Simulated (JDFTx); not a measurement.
# HfS2 (P-3m1) in JDFTx: notebook

One crystal, HfS2, is run at these levels: LDA, PBEsol; tasks: band structure.

All numbers are computed with JDFTx 1.7.0 (patched build); they aren't measurements. Logs are shortened: lines on timing, memory, paths and dates and some standing lists are left out, and cuts for length are marked. The log counts tension as positive stress, the text compression.

**Experimental background.**

From “Stress-Tuned Optical Transitions in Layered 1T-MX2 (M= Hf, Zr, Sn; X= S, Se) Crystals”, 2022, arxiv:2210.12074, for a bulk crystal of HfS2: band gap 1.96 eV (indirect).

The runs below are set against these values where they give the same quantity.

### 1 The crystal as given

It takes space group P-3m1 (No. 164, trigonal). The conventional cell has a = 3.640 Å, b = 3.640 Å, c = 6.056 Å, α = 90.00°, β = 90.00°, γ = 120.00°. Around Hf (site symmetry -3m) lie 6 S at 2.54 Å. Around S (site symmetry 3m) lie 3 Hf at 2.54 Å.

The cell is a database's computed one.

### 2 Band structure, LDA

bands.in

```
lattice \
    3.6396641800    -1.8198320900     0.0000000000 \
    0.0000000000     3.1520416411     0.0000000000 \
    0.0000000000     0.0000000000     6.0555624700
latt-scale 1.889726124626 1.889726124626 1.889726124626
coords-type Lattice
ion Hf     0.0000000000     0.0000000000     0.0000000000 1
ion S      0.3333333333     0.6666666667     0.2360479500 1
ion S      0.6666666667     0.3333333333     0.7639520500 1

ion-species pseudo/Hf.upf
ion-species pseudo/S.upf
elec-cutoff 29 232
elec-ex-corr lda-PW
elec-smearing Fermi 0.0018374661
elec-n-bands 18
electronic-minimize nIterations 30 energyDiffThreshold 1e-06
davidson-band-ratio 1.3
forces-output-coords Cartesian
include path.kpoints
symmetries none
fix-electron-density run.$VAR

dump-name bands.$VAR
dump End Ecomponents EigStats BandEigs Kpoints Forces
```

path.kpoints

```
kpoint +0.0000000000 +0.0000000000 +0.0000000000 0.020000000000
kpoint +0.0833333333 +0.0000000000 +0.0000000000 0.020000000000
kpoint +0.1666666667 +0.0000000000 +0.0000000000 0.020000000000
kpoint +0.2500000000 +0.0000000000 +0.0000000000 0.020000000000
kpoint +0.3333333333 +0.0000000000 +0.0000000000 0.020000000000
kpoint +0.4166666667 +0.0000000000 +0.0000000000 0.020000000000
kpoint +0.5000000000 +0.0000000000 +0.0000000000 0.020000000000
kpoint +0.4444444444 +0.1111111111 +0.0000000000 0.020000000000
kpoint +0.3888888889 +0.2222222222 +0.0000000000 0.020000000000
kpoint +0.3333333333 +0.3333333333 +0.0000000000 0.020000000000
kpoint +0.2916666667 +0.2916666667 +0.0000000000 0.020000000000
kpoint +0.2500000000 +0.2500000000 +0.0000000000 0.020000000000
kpoint +0.2083333333 +0.2083333333 +0.0000000000 0.020000000000
kpoint +0.1666666667 +0.1666666667 +0.0000000000 0.020000000000
kpoint +0.1250000000 +0.1250000000 +0.0000000000 0.020000000000
kpoint +0.0833333333 +0.0833333333 +0.0000000000 0.020000000000
kpoint +0.0416666667 +0.0416666667 +0.0000000000 0.020000000000
kpoint +0.0000000000 +0.0000000000 +0.0000000000 0.020000000000
kpoint +0.0000000000 +0.0000000000 +0.1666666667 0.020000000000
kpoint +0.0000000000 +0.0000000000 +0.3333333333 0.020000000000
kpoint +0.0000000000 +0.0000000000 +0.5000000000 0.020000000000
kpoint +0.0714285714 +0.0000000000 +0.5000000000 0.020000000000
kpoint +0.1428571429 +0.0000000000 +0.5000000000 0.020000000000
kpoint +0.2142857143 +0.0000000000 +0.5000000000 0.020000000000
kpoint +0.2857142857 +0.0000000000 +0.5000000000 0.020000000000
kpoint +0.3571428571 +0.0000000000 +0.5000000000 0.020000000000
kpoint +0.4285714286 +0.0000000000 +0.5000000000 0.020000000000
kpoint +0.5000000000 +0.0000000000 +0.5000000000 0.020000000000
kpoint +0.4583333333 +0.0833333333 +0.5000000000 0.020000000000
kpoint +0.4166666667 +0.1666666667 +0.5000000000 0.020000000000
kpoint +0.3750000000 +0.2500000000 +0.5000000000 0.020000000000
kpoint +0.3333333333 +0.3333333333 +0.5000000000 0.020000000000
kpoint +0.2962962963 +0.2962962963 +0.5000000000 0.020000000000
kpoint +0.2592592593 +0.2592592593 +0.5000000000 0.020000000000
kpoint +0.2222222222 +0.2222222222 +0.5000000000 0.020000000000
kpoint +0.1851851852 +0.1851851852 +0.5000000000 0.020000000000
kpoint +0.1481481481 +0.1481481481 +0.5000000000 0.020000000000
kpoint +0.1111111111 +0.1111111111 +0.5000000000 0.020000000000
kpoint +0.0740740741 +0.0740740741 +0.5000000000 0.020000000000
kpoint +0.0370370370 +0.0370370370 +0.5000000000 0.020000000000
kpoint +0.0000000000 +0.0000000000 +0.5000000000 0.020000000000
kpoint +0.5000000000 +0.0000000000 +0.5000000000 0.020000000000
kpoint +0.5000000000 +0.0000000000 +0.3333333333 0.020000000000
kpoint +0.5000000000 +0.0000000000 +0.1666666667 0.020000000000
kpoint +0.5000000000 +0.0000000000 +0.0000000000 0.020000000000
kpoint +0.3333333333 +0.3333333333 +0.0000000000 0.020000000000
kpoint +0.3333333333 +0.3333333333 +0.1250000000 0.020000000000
kpoint +0.3333333333 +0.3333333333 +0.2500000000 0.020000000000
kpoint +0.3333333333 +0.3333333333 +0.3750000000 0.020000000000
kpoint +0.3333333333 +0.3333333333 +0.5000000000 0.020000000000
```

Potentials or basis: PseudoDojo-SR-LDA-0.4.1-standard with smoothed tails.

On the command line:

```bash
> jdftx -c 1 -i bands.in -o bands.out
```

Standard output:

```text
*************** JDFTx 1.7.0 (patched build) ***************

Input parsed successfully to the following command list (including defaults):

basis kpoint-dependent
coords-type Lattice
core-overlap-check vector
coulomb-interaction Periodic
davidson-band-ratio 1.3
dump End Forces BandEigs EigStats Ecomponents Kpoints
dump-name bands.$VAR
elec-cutoff 29 232
elec-eigen-algo Davidson
elec-ex-corr lda-PW
elec-n-bands 18 1
elec-smearing Fermi 0.00183747
electronic-minimize  \
	dirUpdateScheme      FletcherReeves \
	linminMethod         DirUpdateRecommended \
	nIterations          30 \
	history              15 \
	knormThreshold       0 \
	maxThreshold         no \
	energyDiffThreshold  1e-06 \
	nEnergyDiff          2 \
	convergeAll          no \
	alphaTstart          1 \
	alphaTmin            1e-10 \
	updateTestStepSize   yes \
	alphaTreduceFactor   0.1 \
	alphaTincreaseFactor 3 \
	nAlphaAdjustMax      3 \
	wolfeEnergy          0.0001 \
	wolfeGradient        0.9 \
	abortOnFailedStep    no \
	fdTest               no
exchange-regularization WignerSeitzTruncated
fix-electron-density run.$VAR
fluid None
fluid-ex-corr lda-TF lda-PZ
fluid-gummel-loop 10 1.000000e-05
fluid-minimize  \
	dirUpdateScheme      PolakRibiere \
	linminMethod         DirUpdateRecommended \
	nIterations          100 \
	history              15 \
	knormThreshold       0 \
	maxThreshold         no \
	energyDiffThreshold  0 \
	nEnergyDiff          2 \
	convergeAll          no \
	alphaTstart          1 \
	alphaTmin            1e-10 \
	updateTestStepSize   yes \
	alphaTreduceFactor   0.1 \
	alphaTincreaseFactor 3 \
	nAlphaAdjustMax      3 \
	wolfeEnergy          0.0001 \
	wolfeGradient        0.9 \
	abortOnFailedStep    no \
	fdTest               no
fluid-solvent H2O 55.338 ScalarEOS \
	epsBulk 78.4 \
	pMol 0.92466 \
	epsInf 1.77 \
	Pvap 1.06736e-10 \
	sigmaBulk 4.62e-05 \
	Rvdw 2.61727 \
	Res 1.42 \
	tauNuc 343133 \
	poleEl 15 7 1
forces-output-coords Cartesian
ion Hf   0.000000000000000   0.000000000000000   0.000000000000000 1
ion S   0.333333333300000   0.666666666700000   0.236047950000000 1
ion S   0.666666666700000   0.333333333300000   0.763952050000000 1
ion-species pseudo/Hf.upf
ion-species pseudo/S.upf
ion-width 0
ionic-minimize  \
	dirUpdateScheme      L-BFGS \
	linminMethod         DirUpdateRecommended \
	nIterations          0 \
	history              15 \
	knormThreshold       0.0001 \
	maxThreshold         no \
	energyDiffThreshold  1e-06 \
	nEnergyDiff          2 \
	convergeAll          no \
	alphaTstart          1 \
	alphaTmin            1e-10 \
	updateTestStepSize   yes \
	alphaTreduceFactor   0.1 \
	alphaTincreaseFactor 3 \
	nAlphaAdjustMax      3 \
	wolfeEnergy          0.0001 \
	wolfeGradient        0.9 \
	abortOnFailedStep    no \
	fdTest               no
kpoint   0.000000000000   0.000000000000   0.000000000000  0.02000000000000
kpoint   0.083333333300   0.000000000000   0.000000000000  0.02000000000000
kpoint   0.166666666700   0.000000000000   0.000000000000  0.02000000000000
kpoint   0.250000000000   0.000000000000   0.000000000000  0.02000000000000
kpoint   0.333333333300   0.000000000000   0.000000000000  0.02000000000000
kpoint   0.416666666700   0.000000000000   0.000000000000  0.02000000000000
kpoint   0.500000000000   0.000000000000   0.000000000000  0.02000000000000
kpoint   0.444444444400   0.111111111100   0.000000000000  0.02000000000000
kpoint   0.388888888900   0.222222222200   0.000000000000  0.02000000000000
kpoint   0.333333333300   0.333333333300   0.000000000000  0.02000000000000
kpoint   0.291666666700   0.291666666700   0.000000000000  0.02000000000000
kpoint   0.250000000000   0.250000000000   0.000000000000  0.02000000000000
kpoint   0.208333333300   0.208333333300   0.000000000000  0.02000000000000
kpoint   0.166666666700   0.166666666700   0.000000000000  0.02000000000000
kpoint   0.125000000000   0.125000000000   0.000000000000  0.02000000000000
kpoint   0.083333333300   0.083333333300   0.000000000000  0.02000000000000
kpoint   0.041666666700   0.041666666700   0.000000000000  0.02000000000000
kpoint   0.000000000000   0.000000000000   0.000000000000  0.02000000000000
kpoint   0.000000000000   0.000000000000   0.166666666700  0.02000000000000
kpoint   0.000000000000   0.000000000000   0.333333333300  0.02000000000000
kpoint   0.000000000000   0.000000000000   0.500000000000  0.02000000000000
kpoint   0.071428571400   0.000000000000   0.500000000000  0.02000000000000
kpoint   0.142857142900   0.000000000000   0.500000000000  0.02000000000000
kpoint   0.214285714300   0.000000000000   0.500000000000  0.02000000000000
kpoint   0.285714285700   0.000000000000   0.500000000000  0.02000000000000
kpoint   0.357142857100   0.000000000000   0.500000000000  0.02000000000000
kpoint   0.428571428600   0.000000000000   0.500000000000  0.02000000000000
kpoint   0.500000000000   0.000000000000   0.500000000000  0.02000000000000
kpoint   0.458333333300   0.083333333300   0.500000000000  0.02000000000000
kpoint   0.416666666700   0.166666666700   0.500000000000  0.02000000000000
kpoint   0.375000000000   0.250000000000   0.500000000000  0.02000000000000
kpoint   0.333333333300   0.333333333300   0.500000000000  0.02000000000000
kpoint   0.296296296300   0.296296296300   0.500000000000  0.02000000000000
kpoint   0.259259259300   0.259259259300   0.500000000000  0.02000000000000
kpoint   0.222222222200   0.222222222200   0.500000000000  0.02000000000000
kpoint   0.185185185200   0.185185185200   0.500000000000  0.02000000000000
kpoint   0.148148148100   0.148148148100   0.500000000000  0.02000000000000
kpoint   0.111111111100   0.111111111100   0.500000000000  0.02000000000000
kpoint   0.074074074100   0.074074074100   0.500000000000  0.02000000000000
kpoint   0.037037037000   0.037037037000   0.500000000000  0.02000000000000
kpoint   0.000000000000   0.000000000000   0.500000000000  0.02000000000000
kpoint   0.500000000000   0.000000000000   0.500000000000  0.02000000000000
kpoint   0.500000000000   0.000000000000   0.333333333300  0.02000000000000
kpoint   0.500000000000   0.000000000000   0.166666666700  0.02000000000000
kpoint   0.500000000000   0.000000000000   0.000000000000  0.02000000000000
kpoint   0.333333333300   0.333333333300   0.000000000000  0.02000000000000
kpoint   0.333333333300   0.333333333300   0.125000000000  0.02000000000000
kpoint   0.333333333300   0.333333333300   0.250000000000  0.02000000000000
kpoint   0.333333333300   0.333333333300   0.375000000000  0.02000000000000
kpoint   0.333333333300   0.333333333300   0.500000000000  0.02000000000000
kpoint-folding 1 1 1
latt-move-scale 1 1 1
latt-scale 1.88973 1.88973 1.88973
lattice  \
	   3.639664180000000   -1.819832090000000    0.000000000000000  \
	   0.000000000000000    3.152041641099999    0.000000000000000  \
	   0.000000000000000    0.000000000000000    6.055562469999999
lattice-minimize  \
	dirUpdateScheme      L-BFGS \
	linminMethod         DirUpdateRecommended \
	nIterations          0 \
	history              15 \
	knormThreshold       0 \
	maxThreshold         no \
	energyDiffThreshold  1e-06 \
	nEnergyDiff          2 \
	convergeAll          no \
	alphaTstart          1 \
	alphaTmin            1e-10 \
	updateTestStepSize   yes \
	alphaTreduceFactor   0.1 \
	alphaTincreaseFactor 3 \
	nAlphaAdjustMax      3 \
	wolfeEnergy          0.0001 \
	wolfeGradient        0.9 \
	abortOnFailedStep    no \
	fdTest               no
lcao-params -1 1e-06 0.00183747
pcm-variant GLSSA13
perturb-minimize  \
	nIterations            0 \
	algorithm              MINRES \
	residualTol            0.0001 \
	residualDiffThreshold  0.0001 \
	CGBypass               no \
	recomputeResidual      no
spintype no-spin
subspace-rotation-factor 1 yes
symmetries none
symmetry-threshold 0.0001

Applied RMS atom displacement 0 bohrs to make symmetries exact.

---------- Initializing the Grid ----------
R =
[      6.87797     -3.43898            0  ]
[            0       5.9565            0  ]
[            0            0      11.4434  ]
unit cell volume = 468.818
G =
[   0.913523   0.527423         -0  ]
[          0    1.05485          0  ]
[          0         -0   0.549068  ]
Minimum fftbox size, Smin = [  48  48  80  ]
Chosen fftbox size, S = [  48  48  80  ]

---------- Initializing tighter grid for wavefunction operations ----------
R =
[      6.87797     -3.43898            0  ]
[            0       5.9565            0  ]
[            0            0      11.4434  ]
unit cell volume = 468.818
G =
[   0.913523   0.527423         -0  ]
[          0    1.05485          0  ]
[          0         -0   0.549068  ]
Minimum fftbox size, Smin = [  36  36  56  ]
Chosen fftbox size, S = [  36  36  56  ]

---------- Exchange Correlation functional ----------
Initalized Slater LDA exchange.
Initalized Perdew-Wang LDA correlation.

---------- Setting up pseudopotentials ----------
Width of ionic core gaussian charges (only for fluid interactions / plotting) set to 0

Reading pseudopotential file 'pseudo/Hf.upf':
  'Hf' pseudopotential, 'SLA  PW   NOGX NOGC' functional
  Generated using ONCVPSP code by D. R. Hamann
  12 valence electrons, 4 orbitals, 8 projectors, 1001 radial grid points, with lMax = 3
    5S    l: 0   occupation:  2.0   eigenvalue: -2.468627
    5P    l: 1   occupation:  6.0   eigenvalue: -1.312511
    5D    l: 2   occupation:  2.0   eigenvalue: -0.105476
    6S    l: 0   occupation:  2.0   eigenvalue: -0.193355
  Core radius for overlap checks: 2.38 bohrs.

Reading pseudopotential file 'pseudo/S.upf':
  'S' pseudopotential, 'SLA  PW   NOGX NOGC' functional
  Generated using ONCVPSP code by D. R. Hamann
  6 valence electrons, 2 orbitals, 6 projectors, 1001 radial grid points, with lMax = 2
    3S    l: 0   occupation:  2.0   eigenvalue: -0.635064
    3P    l: 1   occupation:  4.0   eigenvalue: -0.261175
  Core radius for overlap checks: 1.67 bohrs.

Initialized 2 species with 3 total atoms.

Folded 50 k-points by 1x1x1 to 50 k-points.

---------- Setting up k-points, bands, fillings ----------
No reducable k-points.
Computing the number of bands and number of electrons
Calculating initial fillings.
nElectrons:  24.000000   nBands: 18   nStates: 50

----- Setting up reduced wavefunction bases (one per k-point) -----
average nbasis = 3500.200 , ideal nbasis = 3496.998

---------- Setting up ewald sum ----------
Optimum gaussian width for ewald sums = 2.580623 bohr.
Real space sum over 1521 unit cells with max indices [  6  6  4  ]
Reciprocal space sum over 2873 terms with max indices [  6  6  8  ]

---------- Allocating electronic variables ----------
Reading n from file 'run.n' ... done
Initializing wave functions:  linear combination of atomic orbitals

----------- Band structure minimization -------------
Minimization will be done independently for each quantum number.

---- Minimization of quantum number:     0  [ +0.0000000 +0.0000000 +0.0000000 ]  0.040000000 ----
BandDavidson: Iter:   0  Eband: -0.063682703712761
BandDavidson: Iter:   1  Eband: -0.070715611983840  dEband: -7.032908e-03
BandDavidson: Iter:   2  Eband: -0.071757194482550  dEband: -1.041582e-03
BandDavidson: Iter:   3  Eband: -0.071988583028661  dEband: -2.313885e-04
[... 862 lines of inner loops ...]
BandDavidson: Iter:  17  Eband: -0.069259726545814  dEband: -1.039201e-06
BandDavidson: Iter:  18  Eband: -0.069260414018717  dEband: -6.874729e-07
BandDavidson: Converged (dEband<1.000000e-06)
	FillingsUpdate:  mu: +0.258140873  nElectrons: 24.000000

Dumping 'bands.eigStats' ...
	eMin: -2.039564 at state 19 ( [ +0.000000 +0.000000 +0.333333 ] spin 0 )
	HOMO: +0.237898 at state 15 ( [ +0.083333 +0.083333 +0.000000 ] spin 0 )
	mu  : +0.258141
	LUMO: +0.276671 at state 41 ( [ +0.500000 +0.000000 +0.500000 ] spin 0 )
	eMax: +0.534550 at state 13 ( [ +0.166667 +0.166667 +0.000000 ] spin 0 )
	HOMO-LUMO gap: +0.038773
	Optical gap  : +0.067830 at state 2 ( [ +0.166667 +0.000000 +0.000000 ] spin 0 )
Done!
[note: mu, HOMO and LUMO in a band run belong to the points of the path alone and aren't those of the crystal]
```

Wall time 51 s (1 thread of Arm Neoverse V1, shared host); peak memory 0.1 GiB.

What came out:

| Quantity | Value |
| --- | --- |
| Band gap along the path | 1.06 eV, indirect (least direct gap 1.85 eV) |

Levels at the corners of the path, in eV from the valence-band top:
```tsv
point	band 10	band 11	band 12	band 13	band 14	band 15
Γ	-0.06	-0.02	-0.02	1.89	1.89	2.56
M	-2.43	-1.77	-1.23	1.21	3.92	3.92
K	-2.04	-2.04	-1.62	2.47	3.63	3.63
Γ	-0.06	-0.02	-0.02	1.89	1.89	2.56
A	-1.67	-0.11	-0.11	1.86	1.86	2.81
L	-2.30	-1.05	-0.89	1.06	3.91	3.96
H	-2.05	-1.76	-1.76	2.64	3.32	3.32
A	-1.67	-0.11	-0.11	1.86	1.86	2.81
L	-2.30	-1.05	-0.89	1.06	3.91	3.96
M	-2.43	-1.77	-1.23	1.21	3.92	3.92
K	-2.04	-2.04	-1.62	2.47	3.63	3.63
H	-2.05	-1.76	-1.76	2.64	3.32	3.32
```

Caveat: spin-orbit coupling is left out, which moves the levels of the heavy elements.

[end of part 1 of 2]
